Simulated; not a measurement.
Crystal: KRuN.

```
CELL_PARAMETERS angstrom
2.84110 -1.64553 0.00000
2.84110 1.64553 0.00000
-1.89152 0.00000 5.60289
ATOMIC_POSITIONS crystal
Ru 0.42294 0.42294 0.54549
K 0.92771 0.92771 0.05918
N 0.73135 0.73135 0.46833
```

The cell comes from a database or a generator and needn't be the stable form of this composition.

Base run:

* Program: an electronic-structure code
* Functional: PBEsol
* Potentials or basis: built-in PAW
* Cutoff: 420 eV (not typed: the program's choice for these potentials)
* k mesh: 9 × 9 × 5
* Occupations: fermi-dirac, width 0.05 eV
* Spin: no spin polarisation

Its results: band gap on the k mesh 0.59 eV, indirect (least direct gap 1.23 eV); pressure -5.4 GPa; largest force 0.406 eV/Å.

Question: After a change of settings the same cell gave: band gap on the k mesh 0.52 eV, indirect (least direct gap 1.17 eV); pressure -5.3 GPa; largest force 0.394 eV/Å. Which change was it?
A. spin from no spin polarisation to spin-orbit coupling, no magnetisation; potential files from those of the base run to others of the same set
B. functional from PBEsol to PBE0; k mesh from 9 × 9 × 5 to 5 × 5 × 3
C. functional from PBEsol to PBE0 form with a typed share of exact exchange; k mesh from 9 × 9 × 5 to 5 × 5 × 3

Answer: A.

Spin-orbit coupling splits the band edges, which narrows the gap.

Caveats: the PAW data sets come from PBE, with cores solved anew for the run's functional, which leaves a small shift of forces and pressure.

Timing: 4 timed runs behind this (inputs of 3 atoms) needed 13 to 64 s of wall time each, on 2 threads of Arm Neoverse V1. Among them: PBEsol band structure, 13 s; PBE0 single point, 32 s; PBEsol band structure with spin-orbit coupling, 64 s. This isn't a like-for-like benchmark. The hosts were shared, so the times are rough. The program was a development build.
